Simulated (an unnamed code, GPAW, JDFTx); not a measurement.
**Programs and potentials compared: the equilibrium volume of 8 crystals**

The same calculation (PBEsol, Γ-centred k mesh with a spacing near 0.25 Å⁻¹, Fermi-Dirac smearing of 0.05 eV, no spin-orbit coupling) was run on each cell with:

- A: GPAW, PAW data sets generated for this functional, cutoffs 600 to 800 eV
- B: JDFTx, PseudoDojo-SR-PBEsol-0.4.1-standard with smoothed tails, cutoffs 490 to 1197 eV
- C: unnamed-code LAPW, all-electron LAPW, scalar-relativistic

Volumes are energy minima over scaled cells at fixed shape and fractions. Not every cell is the stable form of its formula. Spin polarisation and spin-orbit coupling are off unless named.

```tsv
crystal	A (Å³/atom)	B (Å³/atom)	C (Å³/atom)
Si (Fd-3m)	?	20.029	20.042
ZnSe (F-43m)	22.349	22.335	22.353
SnSe2 (P-3m1, 3 atoms)	26.588	26.739	26.656
KBr (Fm-3m)	35.123	35.106	35.124
ZrB2 (P6/mmm, 3 atoms)	?	10.094	10.079
NaCl (Fm-3m)	?	21.996	21.979
WC (Fm-3m)	10.244	10.267	10.252
SiC (P6_3mc, 4 atoms)	10.420	10.359	10.351
```

Estimate what A gave in the places left open.

In the rows shown A lies -0.02 % from the all-electron result in the median. The runs gave Si 20.108 Å³/atom (+0.33 %); ZrB2 10.054 Å³/atom (-0.25 %); NaCl 22.028 Å³/atom (+0.22 %). The figures use the values as printed, and the reference carries errors of its own.

Wall times with 2 to 4 atoms in the input, where recorded: PBEsol equation of state in the unnamed code (8 runs), 34 s to 3.6 min each on 1 to 2 threads. They ran on various Arm Neoverse and Intel Xeon processors. Each time covers all that its run computed. The hosts were shared, so the times are rough. The unnamed code was a development build.
